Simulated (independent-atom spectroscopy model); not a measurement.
Simulated survey. Each area is atoms × Dirac-Hartree-Slater cross section × dipole angular factor (unpolarised light) × TPP-2M mean free path, with flat transmission and tabulated elemental binding energies, so there are no chemical shifts. The TPP-2M gap parameter is set to 0, which shortens the paths if the solid is an insulator. Listed are full shells bound by more than 14 eV, with kinetic energy above 150 eV and area above 1 % of the strongest (a doublet is listed only if both partners pass the cuts on binding and kinetic energy, and then whole if its stronger partner passes 1 %); Auger lines and the 2s levels of N, O and F are left out, and shallow levels are bands in real solids. Conditions: photon energy 1486.7 eV, 45° between source and analyser; density 7.263 g/cm³.

Q: Every element of the compound shows at least one peak. Which elements are present, and in what ratio?

```
binding energy (eV)  relative intensity
               22.3                 3.9
               37.4                 1.3
              115.1                42.5
              217.6                16.1
              236.3                 7.7
              304.5                 6.0
              401.6                 7.7
              928.8               100.0
              948.3                67.8
```

In this model the signal per atom, relative to the largest, is 1.00 for the peak at 928.8, 0.0770 for the peak at 401.6.

A: PrN. Assignments: 22.3 Pr 5p, 37.4 Pr 5s, 115.1 Pr 4d, 217.6 Pr 4p3/2, 236.3 Pr 4p1/2, 304.5 Pr 4s, 401.6 N 1s, 928.8 Pr 3d5/2, 948.3 Pr 3d3/2. Intensity over signal per atom gives Pr 100.0/1.00 ≈ 100, N 7.7/0.0770 ≈ 100, in the ratio 1 : 1.
